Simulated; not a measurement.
## Gd as a substitutional atom in several crystals

Calculated with a plane-wave PAW code (scalar-relativistic, PAW set soft_2), not measured. Atoms are relaxed in small periodic supercells at the host's cell. Formation energies are those of the neutral defect, with atoms from and to the elements' standard states and no corrections; they are left out where an element with a U changes, an open 4f shell is known to end too high at times, atoms moved far or the cell holds a carrier in a band. Distances are those to the atoms of the nearest element, out to 1.25 times the shortest (mean and range); atoms of other elements can lie among them. They are left out where the atom moved off its site or the cell is too small to hold the shell. Moments under 0.05 μB aren't shown.

| host | gap of the host (eV) | method | host atoms | formation energy (eV) | moment on the added atom (μB) | nearest element, host → defect (Å) | notes |
| --- | --- | --- | --- | --- | --- | --- | --- |
| BaTiO3 (group 38), on Ti | 2.4 | PBE | 30 | – | 6.68 | 6 O: 2.04 (1.85 to 2.27) → 2.22 (2.17 to 2.28) | a b e |
| Ga2O3 (group 12), on Ga | 2.2 | PBEsol | 40 | -2.86 | 6.72 | 6 O: 2.00 (1.94 to 2.08) → 2.25 (2.16 to 2.34) | a c |
| BaTiO3 (group 38), on Ti | 2.1 | PBEsol | 30 | – | 6.49 | 6 O: 2.00 (1.87 to 2.15) → 2.15 (2.10 to 2.19) | a b e |
| TiO2 (group 141), on Ti | 2.1 | PBE | 30 | – | 6.63 | 6 O: 1.96 (1.95 to 2.00) → 2.19 (2.15 to 2.27) | a b e |
| TiO2 (group 141), on Ti | 2.1 | PBEsol | 30 | – | 6.57 | 6 O: 1.95 (1.93 to 1.98) → 2.16 (2.13 to 2.23) | a b e |
| ZnS (group 216), on Zn | 2.1 | PBEsol | 32 | – | 6.47 | 4 S: 2.32 → 2.61 | b d e |
| ZnS (group 216), on Zn | 2.0 | PBE | 32 | – | 6.48 | 4 S: 2.36 → 2.64 | b d e |
| Ga2O3 (group 12), on Ga | 2.0 | PBE | 40 | ? | ? | ? | a c |

Notes: a, Gd without a U keeps its half-filled shell, but its 4f levels lie too near the Fermi level; b, atoms kept the symmetry of the start, so a distorted state could lie lower; c, one start alone; d, part of an electron has entered Gd's empty 4f levels, which lie too low without a U; e, the neutral cell holds a carrier in a band of the host.

Q: What does the calculation give for the withheld row?

A: formation energy (eV): -3.03; moment on the added atom (μB): 6.74; nearest element, host → defect (Å): 6 O: 2.03 (1.97 to 2.11) → 2.27 (2.18 to 2.36).

Caveats: open f or d shells may hold a state above the lowest; small cells.

Cost: 42 of the runs behind this took 0.64 s to 2.7 min of wall time each (median 11 s), on 8 threads of various Arm Neoverse and Intel Xeon processors. Among them: PBEsol single point (4 runs, 30 to 40 atoms), 1.9 to 5.8 s each; PBE single point (4 runs, 30 to 40 atoms), 2.9 to 5.6 s each; PBE cell relaxation (4 runs, 2 to 10 atoms), 1.2 to 30 s each; PBEsol phonon run (3 runs), 5 to 59 s each; PBEsol relaxation (6 runs, 30 to 40 atoms), 57 s to 2.7 min each; PBE relaxation (6 runs, 30 to 40 atoms), 55 s to 2.5 min each. The times give a sense of scale, and aren't a controlled comparison. The machines were shared, so the times are rough. The program was a development build.
